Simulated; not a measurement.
# I: LDA, GGA and meta-GGA on one cell

Aim: hold the geometry of I and change the functional (LDA, r²SCAN, PBE), with LAPW and PAW, to see how pressure and electronic structure move. Some runs scale the volume too.

Program: an electronic-structure code. Level of theory: DFT, scalar-relativistic, functionals as named in each step. These are calculated values, not measurements.

1 further run of the same task is left out (it didn't finish).

### Step 1. The starting structure

The structure is orthorhombic, space group Fmmm (No. 69). The conventional cell has a = 4.384 Å, b = 4.731 Å, c = 7.820 Å, α = 90.00°, β = 90.00°, γ = 90.00°. Around I (site symmetry mmm) lie 4 I at 3.23 Å.

As a file:

```
CELL_PARAMETERS angstrom
0.00000 2.36560 3.90984
2.19225 0.00000 3.90984
2.19225 2.36560 0.00000
ATOMIC_POSITIONS crystal
I 0.00000 0.00000 0.00000
```

### Step 2. LDA, LAPW

Contents of input.yaml:

```yaml
crystal:
  lattice:
    - [0.0, 2.3656004428, 3.9098401324]
    - [2.1922454667, 0.0, 3.9098401324]
    - [2.1922454667, 2.3656004428, 0.0]
  atoms:
    - { symbol: I, position: [0.0, 0.0, 0.0] }
kpoints:
  mp_grid: { grid: [14, 14, 14] }
  band_path:
    path:
      - [0.0, 0.0, 0.0]
      - [0.5, 0.0, 0.5]
      - [0.5, 0.1138942365, 0.6138942365]
      - [0.5, 0.8861057635, 0.3861057635]
      - [0.5, 0.5, 0.0]
      - [0.9495838569, 0.5, 0.4495838569]
      - [0.0504161431, 0.5, 0.5504161431]
      - [0.0, 0.5, 0.5]
      - [0.1377224796, 0.6377224796, 0.5]
    npoints: 5
scf:
  occupations: { method: fermi_dirac, width: 0.03 }
hamiltonian:
  xc: lda
  pseudopotentials: { kind: all_electron, lapw: { basis_error: 0.0005 } }
output:
  forces: true
  stress: true
  eigenvalues: true
```

On the command line:

```console
$ dft run input.yaml --threads 1 --pin off --max-ram 2048MiB --backend cpu --events-out ev --progress --plain --runs-dir out
```

What it wrote, shortened:

```text
LAPW: plane waves up to 6.805 Å⁻¹, error target 5.0e-4 eV per atom; small_component_spin mean_spin; I in spheres of 1.613 Å, 25 of its electrons in bands, Dirac shells []
[...]
Pseudopotentials: kind: all_electron
Pseudopotential: I, LAPW, valence charge 25, Koelling and Harmon's equation, gaussian nucleus
Functional definition: SPW92
[...]
Crystal: 1 atoms, lattice volume = 40.553 Å³
Basis set: ecut = 176.43158504845627 eV, 205 PW (Γ), FFT grids on a1−a2, a2, a3, exchange–correlation at level 2
Bands: 17, of which v1, the nominal top of the filled ones, is band 13 counted from 1 (12 counted from 0)
Symmetry: 8 space group operations
Space group: Fmmm (ITA 69), of the structure as read, at distance tolerance 3.4e-5 Å
k-points: 428 of 2744
[...]
SCF iter   1: F=—  HF=-193484.954837 eV  |F-HF|=—  |Δ(HF+E_count)|=         —  Δρ=7.70e-3  dr2=4.07e-2  ethr=1.64e-4  ⟨swp⟩=3.0  Hψ=48108  notcnv=0
[...]
the basis was enlarged: its passes take 433.1 KiB over the memory plan, 1 of 1 planned eigensolver slots
[...]
SCF iter   7: F=-193484.917226 eV  HF=-193484.917227 eV  |F-HF|=4.24e-8  |Δ(HF+E_count)|=   4.59e-7  Δρ=1.15e-6  dr2=8.73e-10  ethr=6.97e-11  ⟨swp⟩=3.0  Hψ=20685  notcnv=0
[...]
NSCF: frozen V_eff on 41 k-points
SCF converged after 7 iterations
Free energy (F): -193484.917226 eV
[...]
E sigma→0 (E₀):  -193484.916507 eV
Entropy (-TS):   -0.001440 eV (-1.440 meV/atom)
Fermi energy:    7.285179 eV
[...]
--- Forces (eV/Å), atoms counted from 1 ---
  atom   1  I      0.00000000     0.00000000     0.00000000
[...]
--- Stress (GPa, compression-positive) ---
       -2.667321      -0.000000       0.000000
       -0.000000      -3.208802      -0.000000
        0.000000      -0.000000      -0.998629
  P = ⅓ Tr σ = -2.2916 GPa (-22.916 kbar)
--- Band table (eV; the first three rows and the last of 428) ---
  k-point 0: bands = ["-167.5778", "-114.8464", "-114.8262", "-114.6306", "-37.9684", "-37.9454", "-37.7846", "-37.7686", "-37.7300", "-6.7003", "5.3445", "8.0031", "8.2851", "11.5165", "14.9090", "15.4243", "19.3860"]
[...]
```

Wall time 38 s (1 thread of Arm Neoverse V1, shared host); peak memory 0.55 GiB.

Read from it: pressure -2.29 GPa; no gap.

### Step 3. LDA, PAW

Changes to input.yaml since step 2:

```diff
@@ -25,3 +25,3 @@
   xc: lda
-  pseudopotentials: { kind: all_electron, lapw: { basis_error: 0.0005 } }
+  pseudopotentials: { kind: paw }
 output:
@@ -30 +30,2 @@
   eigenvalues: true
+  efg: { contact_densities: true }
```

On the command line:

```console
$ dft run input.yaml --threads 1 --pin off --max-ram 2048MiB --backend cpu --events-out ev --progress --plain --runs-dir out
```

What it wrote, shortened:

```text
I: output.efg is read without spin–orbit coupling, which moves field gradients at and beside such atoms by some per cent and up to a factor of two; PAW files take it under magnetization.noncollinear and magnetization.spin_orbit
[...]
Pseudopotentials: kind: paw
Pseudopotential: I, paw, valence charge 17, recommended cutoff 420 eV (normal)
[... 1 set-up line as earlier in the session ...]
[...]
Crystal: 1 atoms, lattice volume = 40.553 Å³
Basis set: ecut = 420 eV, 797 PW (Γ)
Bands: 13, of which v1, the nominal top of the filled ones, is band 9 counted from 1 (8 counted from 0)
[... 2 set-up lines as earlier in the session ...]
k-points: 428 of 2744
[...]
SCF iter   1: F=—  HF=-7355.768279 eV  |F-HF|=—  |Δ(HF+E_count)|=         —  Δρ=3.87e-3  dr2=2.29e-3  ethr=1.77e-3  ⟨swp⟩=6.1  Hψ=37344  notcnv=0
[...]
NSCF: frozen V_eff on 41 k-points
SCF converged after 7 iterations
Free energy (F): -7355.767262 eV
[...]
E sigma→0 (E₀):  -7355.766543 eV
Entropy (-TS):   -0.001440 eV (-1.440 meV/atom)
Fermi energy:    5.685111 eV
[...]
--- Forces (eV/Å), atoms counted from 1 ---
  atom   1  I      0.00000000    -0.00000000     0.00000000
[...]
--- Stress (GPa, compression-positive) ---
       -2.683323      -0.000000       0.000000
       -0.000000      -3.229281      -0.000000
        0.000000      -0.000000      -1.001019
  P = ⅓ Tr σ = -2.3045 GPa (-23.045 kbar)
--- PAW observables at the nuclei: V_zz in 10²¹ V/m², potentials from the cell's mean, atoms counted from 1 ---
  atom   1  I  V_zz =   -80.583483   η = 0.1491   by run symmetry: allowed
            electrostatic potential = -8886.342994 V   contact ρ = 1597702.365189 e/Å³
--- Band table (eV; the first three rows and the last of 428) ---
  k-point 0: bands = ["-39.5906", "-39.5679", "-39.3807", "-39.3622", "-39.3157", "-8.2952", "3.7545", "6.4029", "6.6837", "9.9214", "13.3100", "13.8317", "17.7940"]
[...]
```

Wall time 17 s (1 thread of Arm Neoverse V1, shared host); peak memory 0.46 GiB.

Read from it: pressure -2.30 GPa; no gap; Vzz I -80.6 (η = 0.15) (10²¹ V/m²).

### Step 4. r²SCAN, LAPW

Changes to input.yaml since step 3:

```diff
@@ -24,4 +24,4 @@
 hamiltonian:
-  xc: lda
-  pseudopotentials: { kind: paw }
+  xc: r2scan
+  pseudopotentials: { kind: all_electron, lapw: { basis_error: 0.0005 } }
 output:
@@ -30,2 +30 @@
   eigenvalues: true
-  efg: { contact_densities: true }
```

On the command line:

```console
$ dft run input.yaml --threads 1 --pin off --max-ram 2048MiB --backend cpu --events-out ev --progress --plain --runs-dir out
```

What it wrote, shortened:

```text
LAPW: plane waves up to 6.800 Å⁻¹, error target 5.0e-4 eV per atom; small_component_spin mean_spin; I in spheres of 1.613 Å, 25 of its electrons in bands, Dirac shells []
[...]
[... 2 set-up lines as earlier in the session ...]
Functional definition: r2SCAN
[...]
Crystal: 1 atoms, lattice volume = 40.553 Å³
Basis set: ecut = 176.17969649160887 eV, 205 PW (Γ), FFT grids on a1−a2, a2, a3, exchange–correlation at level 3
Bands: 17, of which v1, the nominal top of the filled ones, is band 13 counted from 1 (12 counted from 0)
[... 2 set-up lines as earlier in the session ...]
k-points: 428 of 2744
[...]
SCF iter   6: F=-193667.858362 eV  HF=-193667.858362 eV  |F-HF|=1.58e-7  |Δ(HF+E_count)|=   3.94e-5  Δρ=1.33e-5  dr2=6.54e-8  dr2_τ=3.32e-8  ethr=7.07e-9  ⟨swp⟩=3.0  Hψ=21500  notcnv=0
[...]
NSCF: frozen V_eff on 41 k-points
SCF converged after 6 iterations
Free energy (F): -193667.858362 eV
[...]
E sigma→0 (E₀):  -193667.857650 eV
Entropy (-TS):   -0.001423 eV (-1.423 meV/atom)
Fermi energy:    7.414965 eV
[...]
--- Forces (eV/Å), atoms counted from 1 ---
  atom   1  I      0.00000000     0.00000000    -0.00000000
[...]
--- Stress (GPa, compression-positive) ---
        0.144313      -0.000000       0.000000
       -0.000000      -0.125661      -0.000000
        0.000000      -0.000000       0.111434
  P = ⅓ Tr σ = 0.0434 GPa (0.434 kbar)
--- Band table (eV; the first three rows and the last of 428) ---
  k-point 0: bands = ["-172.3682", "-118.2269", "-118.2033", "-117.9975", "-39.0019", "-38.9765", "-38.8075", "-38.7887", "-38.7487", "-7.0900", "5.2254", "8.1399", "8.4714", "12.3449", "15.3391", "16.3068", "20.2623"]
[...]
```

Run time: 40 s. Hardware: 1 thread of Arm Neoverse V1, shared host; peak memory 0.59 GiB.

Result: pressure 0.04 GPa; no gap.

### Step 5. r²SCAN, PAW

Changes to input.yaml since step 4:

```diff
@@ -25,3 +25,3 @@
   xc: r2scan
-  pseudopotentials: { kind: all_electron, lapw: { basis_error: 0.0005 } }
+  pseudopotentials: { kind: paw }
 output:
@@ -30 +30,2 @@
   eigenvalues: true
+  efg: { contact_densities: true }
```

On the command line:

```console
$ dft run input.yaml --threads 1 --pin off --max-ram 2048MiB --backend cpu --events-out ev --progress --plain --runs-dir out
```

What it wrote, shortened:

```text
I: output.efg is read without spin–orbit coupling, which moves field gradients at and beside such atoms by some per cent and up to a factor of two; PAW files take it under magnetization.noncollinear and magnetization.spin_orbit
[...]
[... 1 set-up line as earlier in the session ...]
Pseudopotential: I, paw, valence charge 17, recommended cutoff 500 eV (meta_gga)
[... 1 set-up line as earlier in the session ...]
[...]
Crystal: 1 atoms, lattice volume = 40.553 Å³
Basis set: ecut = 500 eV, 1021 PW (Γ), exchange–correlation on 144×144×96 points (64 copies of the dense FFT grid, shifted against one another)
Bands: 13, of which v1, the nominal top of the filled ones, is band 9 counted from 1 (8 counted from 0)
[... 2 set-up lines as earlier in the session ...]
k-points: 428 of 2744
[...]
NSCF: frozen V_eff on 41 k-points
SCF converged after 8 iterations
Free energy (F): -7527.880807 eV
[...]
E sigma→0 (E₀):  -7527.880095 eV
Entropy (-TS):   -0.001422 eV (-1.422 meV/atom)
Fermi energy:    5.820747 eV
[...]
--- Forces (eV/Å), atoms counted from 1 ---
  atom   1  I      0.00000000     0.00000000     0.00000000
[...]
--- Stress (GPa, compression-positive) ---
        0.148944      -0.000000       0.000000
       -0.000000      -0.124528      -0.000000
        0.000000      -0.000000       0.113442
  P = ⅓ Tr σ = 0.0460 GPa (0.460 kbar)
--- PAW observables at the nuclei: V_zz in 10²¹ V/m², potentials from the cell's mean, atoms counted from 1 ---
  atom   1  I  V_zz =   -80.578840   η = 0.1622   by run symmetry: allowed
            electrostatic potential = -8886.145140 V   contact ρ = 1603002.799389 e/Å³
--- Band table (eV; the first three rows and the last of 428) ---
  k-point 0: bands = ["-40.6317", "-40.6063", "-40.4135", "-40.3921", "-40.3452", "-8.6811", "3.6415", "6.5457", "6.8755", "10.7538", "13.7421", "14.7172", "18.6664"]
[...]
```

Wall time 41 s (1 thread of Arm Neoverse V1, shared host); peak memory 0.64 GiB.

In short: pressure 0.05 GPa; no gap; Vzz I -80.6 (η = 0.16) (10²¹ V/m²).

### Step 6. PBE, LAPW

Changes to input.yaml since step 5:

```diff
@@ -24,4 +24,4 @@
 hamiltonian:
-  xc: r2scan
-  pseudopotentials: { kind: paw }
+  xc: pbe
+  pseudopotentials: { kind: all_electron, lapw: { basis_error: 0.0005 } }
 output:
@@ -30,2 +30 @@
   eigenvalues: true
-  efg: { contact_densities: true }
```

On the command line:

```console
$ dft run input.yaml --threads 1 --pin off --max-ram 2048MiB --backend cpu --events-out ev --progress --plain --runs-dir out
```

What it wrote, shortened:

```text
LAPW: plane waves up to 6.800 Å⁻¹, error target 5.0e-4 eV per atom; small_component_spin mean_spin; I in spheres of 1.613 Å, 25 of its electrons in bands, Dirac shells []
[...]
[... 2 set-up lines as earlier in the session ...]
Functional definition: PBE
[...]
Crystal: 1 atoms, lattice volume = 40.553 Å³
Basis set: ecut = 176.17969649160887 eV, 205 PW (Γ), FFT grids on a1−a2, a2, a3, exchange–correlation at level 2
Bands: 17, of which v1, the nominal top of the filled ones, is band 13 counted from 1 (12 counted from 0)
[... 2 set-up lines as earlier in the session ...]
k-points: 428 of 2744
[...]
NSCF: frozen V_eff on 41 k-points
SCF converged after 8 iterations
Free energy (F): -193641.771934 eV
[...]
E sigma→0 (E₀):  -193641.771210 eV
Entropy (-TS):   -0.001448 eV (-1.448 meV/atom)
Fermi energy:    7.597755 eV
[...]
--- Forces (eV/Å), atoms counted from 1 ---
  atom   1  I      0.00000000     0.00000000     0.00000000
[...]
--- Stress (GPa, compression-positive) ---
        0.497757      -0.000000       0.000000
       -0.000000       0.112027      -0.000000
        0.000000      -0.000000       0.880086
  P = ⅓ Tr σ = 0.4966 GPa (4.966 kbar)
--- Band table (eV; the first three rows and the last of 428) ---
  k-point 0: bands = ["-167.8779", "-114.9502", "-114.9286", "-114.7247", "-37.7882", "-37.7675", "-37.5993", "-37.5821", "-37.5405", "-6.3388", "5.5980", "8.3090", "8.6029", "12.0887", "15.1367", "15.8045", "19.8709"]
[...]
```

Wall time 42 s (1 thread of Arm Neoverse V1, shared host); peak memory 0.55 GiB.

Read from it: pressure 0.50 GPa; no gap.

### Step 7. PBE, PAW

Changes to input.yaml since step 6:

```diff
@@ -25,3 +25,3 @@
   xc: pbe
-  pseudopotentials: { kind: all_electron, lapw: { basis_error: 0.0005 } }
+  pseudopotentials: { kind: paw }
 output:
@@ -30 +30,2 @@
   eigenvalues: true
+  efg: { contact_densities: true }
```

On the command line:

```console
$ dft run input.yaml --threads 1 --pin off --max-ram 2048MiB --backend cpu --events-out ev --progress --plain --runs-dir out
```

What it wrote, shortened:

```text
I: output.efg is read without spin–orbit coupling, which moves field gradients at and beside such atoms by some per cent and up to a factor of two; PAW files take it under magnetization.noncollinear and magnetization.spin_orbit
[...]
[... 3 set-up lines as earlier in the session ...]
[...]
Crystal: 1 atoms, lattice volume = 40.553 Å³
Basis set: ecut = 420 eV, 797 PW (Γ), exchange–correlation on 64×60×48 points (8 copies of the dense FFT grid, shifted against one another)
Bands: 13, of which v1, the nominal top of the filled ones, is band 9 counted from 1 (8 counted from 0)
[... 2 set-up lines as earlier in the session ...]
k-points: 428 of 2744
[...]
NSCF: frozen V_eff on 41 k-points
SCF converged after 6 iterations
Free energy (F): -7512.793698 eV
[...]
E sigma→0 (E₀):  -7512.792974 eV
Entropy (-TS):   -0.001447 eV (-1.447 meV/atom)
Fermi energy:    6.001520 eV
[...]
--- Forces (eV/Å), atoms counted from 1 ---
  atom   1  I      0.00000000     0.00000000     0.00000000
[...]
--- Stress (GPa, compression-positive) ---
        0.486177      -0.000000       0.000000
       -0.000000       0.096112      -0.000000
        0.000000      -0.000000       0.876803
  P = ⅓ Tr σ = 0.4864 GPa (4.864 kbar)
--- PAW observables at the nuclei: V_zz in 10²¹ V/m², potentials from the cell's mean, atoms counted from 1 ---
  atom   1  I  V_zz =   -81.317394   η = 0.1518   by run symmetry: allowed
            electrostatic potential = -8886.533022 V   contact ρ = 1603975.084201 e/Å³
--- Band table (eV; the first three rows and the last of 428) ---
  k-point 0: bands = ["-39.3947", "-39.3740", "-39.1796", "-39.1597", "-39.1104", "-7.9320", "4.0124", "6.7128", "7.0053", "10.4964", "13.5416", "14.2165", "18.2818"]
[...]
```

It took 16 s on 1 thread of Arm Neoverse V1, shared host; peak memory 0.47 GiB.

In short: pressure 0.49 GPa; no gap; Vzz I -81.3 (η = 0.15) (10²¹ V/m²).

### Step 8. PBE, LAPW, volume × 1.04

Contents of input.yaml:

```yaml
crystal:
  lattice:
    - [0.0, 2.3967303343, 3.9612912976]
    - [2.2210941101, 0.0, 3.9612912976]
    - [2.2210941101, 2.3967303343, 0.0]
  atoms:
    - { symbol: I, position: [0.0, 0.0, 0.0] }
kpoints:
  mp_grid: { grid: [14, 14, 14] }
scf:
  occupations: { method: fermi_dirac, width: 0.03 }
hamiltonian:
  xc: pbe
  pseudopotentials: { kind: all_electron, lapw: { basis_error: 0.0005 } }
output:
  forces: true
  stress: true
  eigenvalues: true
```

On the command line:

```console
$ dft run input.yaml --threads 1 --pin off --max-ram 2048MiB --backend cpu --events-out ev --progress --plain --runs-dir out
```

What it wrote, shortened:

```text
LAPW: plane waves up to 6.669 Å⁻¹, error target 5.0e-4 eV per atom; small_component_spin mean_spin; I in spheres of 1.634 Å, 25 of its electrons in bands, Dirac shells []
[...]
[... 3 set-up lines as earlier in the session ...]
[...]
Crystal: 1 atoms, lattice volume = 42.175 Å³
Basis set: ecut = 169.43760189557895 eV, 205 PW (Γ), FFT grids on a1−a2, a2, a3, exchange–correlation at level 2
Bands: 17, of which v1, the nominal top of the filled ones, is band 13 counted from 1 (12 counted from 0)
[... 1 set-up line as earlier in the session ...]
Space group: Fmmm (ITA 69), of the structure as read, at distance tolerance 3.5e-5 Å
k-points: 428 of 2744
[...]
SCF iter   8: F=-193641.771912 eV  HF=-193641.771912 eV  |F-HF|=1.31e-9  |Δ(HF+E_count)|=   7.81e-8  Δρ=3.11e-7  dr2=4.16e-11  ethr=6.28e-12  ⟨swp⟩=3.0  Hψ=21093  notcnv=0
[...]
SCF converged after 8 iterations
Free energy (F): -193641.771912 eV
[...]
E sigma→0 (E₀):  -193641.771138 eV
Entropy (-TS):   -0.001546 eV (-1.546 meV/atom)
Fermi energy:    6.973236 eV
[...]
--- Forces (eV/Å), atoms counted from 1 ---
  atom   1  I      0.00000000     0.00000000    -0.00000000
[...]
--- Stress (GPa, compression-positive) ---
       -0.764109      -0.000000       0.000000
       -0.000000      -1.324960      -0.000000
        0.000000      -0.000000       0.715085
  P = ⅓ Tr σ = -0.4580 GPa (-4.580 kbar)
--- Band table (eV; the first three rows and the last of 428) ---
  k-point 0: bands = ["-168.3887", "-115.4609", "-115.4395", "-115.2339", "-38.2942", "-38.2776", "-38.1078", "-38.0908", "-38.0470", "-6.6996", "5.1079", "7.6440", "7.9236", "11.5694", "14.5808", "15.1144", "19.2035"]
[...]
```

It took 41 s on 1 thread of Arm Neoverse V1, shared host; peak memory 0.55 GiB.

In short: pressure -0.46 GPa; no gap.

### Step 9. PBE, PAW, volume × 1.04

Changes to input.yaml since step 8:

```diff
@@ -13,3 +13,3 @@
   xc: pbe
-  pseudopotentials: { kind: all_electron, lapw: { basis_error: 0.0005 } }
+  pseudopotentials: { kind: paw }
 output:
@@ -18 +18,6 @@
   eigenvalues: true
+  efg: { contact_densities: true }
+  write_density: true
+  write_potential: true
+  elf: true
+  volumetric_format: npy
```

On the command line:

```console
$ dft run input.yaml --threads 1 --pin off --max-ram 2048MiB --backend cpu --events-out ev --progress --plain --runs-dir out
```

What it wrote, shortened:

```text
I: output.efg is read without spin–orbit coupling, which moves field gradients at and beside such atoms by some per cent and up to a factor of two; PAW files take it under magnetization.noncollinear and magnetization.spin_orbit
[...]
[... 3 set-up lines as earlier in the session ...]
[...]
Crystal: 1 atoms, lattice volume = 42.175 Å³
Basis set: ecut = 420 eV, 847 PW (Γ), exchange–correlation on 64×64×48 points (8 copies of the dense FFT grid, shifted against one another)
Bands: 13, of which v1, the nominal top of the filled ones, is band 9 counted from 1 (8 counted from 0)
[... 2 set-up lines as earlier in the session ...]
k-points: 428 of 2744
[...]
SCF converged after 6 iterations
Free energy (F): -7512.793596 eV
[...]
E sigma→0 (E₀):  -7512.792823 eV
Entropy (-TS):   -0.001546 eV (-1.546 meV/atom)
Fermi energy:    5.438273 eV
[...]
--- Forces (eV/Å), atoms counted from 1 ---
  atom   1  I      0.00000000     0.00000000     0.00000000
[...]
--- Stress (GPa, compression-positive) ---
       -0.774345      -0.000000       0.000000
       -0.000000      -1.339028      -0.000000
        0.000000      -0.000000       0.712013
  P = ⅓ Tr σ = -0.4671 GPa (-4.671 kbar)
--- PAW observables at the nuclei: V_zz in 10²¹ V/m², potentials from the cell's mean, atoms counted from 1 ---
  atom   1  I  V_zz =   -82.373243   η = 0.1496   by run symmetry: allowed
            electrostatic potential = -8886.008958 V   contact ρ = 1603973.836973 e/Å³
--- Band table (eV; the first three rows and the last of 428) ---
  k-point 0: bands = ["-39.8398", "-39.8232", "-39.6270", "-39.6073", "-39.5557", "-8.2316", "3.5835", "6.1090", "6.3874", "10.0383", "13.0471", "13.5875", "17.6744"]
[...]
```

Run time: 18 s. Hardware: 1 thread of Arm Neoverse V1, shared host; peak memory 0.48 GiB.

This run gives: pressure -0.47 GPa; no gap; Vzz I -82.4 (η = 0.15) (10²¹ V/m²).

### Step 10. Functionals side by side

```
                     run  pressure (GPa)  Vzz I (10²¹ V/m²)  SCF cycles, all passes
               LDA, LAPW           -2.29                  –                       7
                LDA, PAW           -2.30             -80.58                       7
            r²SCAN, LAPW            0.04                  –                       6
             r²SCAN, PAW            0.05             -80.58                       8
               PBE, LAPW            0.50                  –                       8
                PBE, PAW            0.49             -81.32                       6
PBE, LAPW, volume × 1.04           -0.46                  –                       8
 PBE, PAW, volume × 1.04           -0.47             -82.37                       6
```

### Step 11. Results

| quantity | value |
| --- | --- |
| pressure, LDA (LAPW) | -2.29 GPa |
| pressure, r²SCAN (LAPW) | 0.04 GPa |
| pressure, PBE (LAPW) | 0.50 GPa |
| pressure, PBE, LAPW, volume × 1.04 | -0.46 GPa |

At the same cell the pressure rises in the order LDA (-2.3 GPa) < r²SCAN (0.0 GPa) < PBE (0.5 GPa) (LAPW): the lower it is, the smaller the cell that the functional wants. A straight line through the two PBE volumes puts zero pressure near 41.40 Å³/atom. Over the pairs set side by side here (LDA, r²SCAN, PBE, PBE), PAW stays within 0.01 GPa of LAPW. Spin-orbit coupling is left out, though the cell holds I; in elements this heavy it can shift bands and gaps by tenths of an eV. I has an odd count of electrons, so a run without spin can force a false metal and spoil its energy.
